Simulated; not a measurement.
RuAs₂: how the free axis answers a strain

RuAs₂, Pnnm, a = 5.392 Å, b = 6.127 Å, c = 2.950 Å. The structure is a COD entry; whether it is the stable form wasn't checked. The program: LDA, PAW, 420 eV, Γ-centred 8×6×12 mesh on 6 atoms, Gaussian smearing 0.02 eV; no spin polarisation. Series: biaxial strain in the a-b plane, c and atoms relaxed; x is the strain in per cent. y is the change of c in per cent of 2.950 Å.

| x (%) | y (%) |
| --- | --- |
| -4.5 | 3.36 |
| -3.0 | 2.01 |
| -1.5 | 0.91 |
| 0.0 | 0.00 |
| 1.5 | ? |
| 3.0 | -1.46 |

Question: Fit y = c1 x + c2 x² to the other rows, say what c1 measures, and predict the missing y.

Answer: Least squares on the rows shown. y = −0.5837 x + 0.03444 x². With no stress along c, c1 = −(C13 + C23)/C33 = -0.584. With a term in x³ added, the coefficient of x becomes -0.5541, 5 % less, which shows how far this figure hangs on the form. At x = 1.5 the fit asked for gives -0.80 %. The run gave -0.78 %, so the fit is 0.02 % too low, within the rms miss on the fitted rows (0.04 %).

1 further run of this set didn't finish or converge.

Time and hardware: 12 of the runs behind this (inputs of 6 atoms) took 47 s to 5.7 min of wall time each (median 2.1 min), on one thread of Arm Neoverse V1. The hosts were shared with other jobs. The program was a development build.
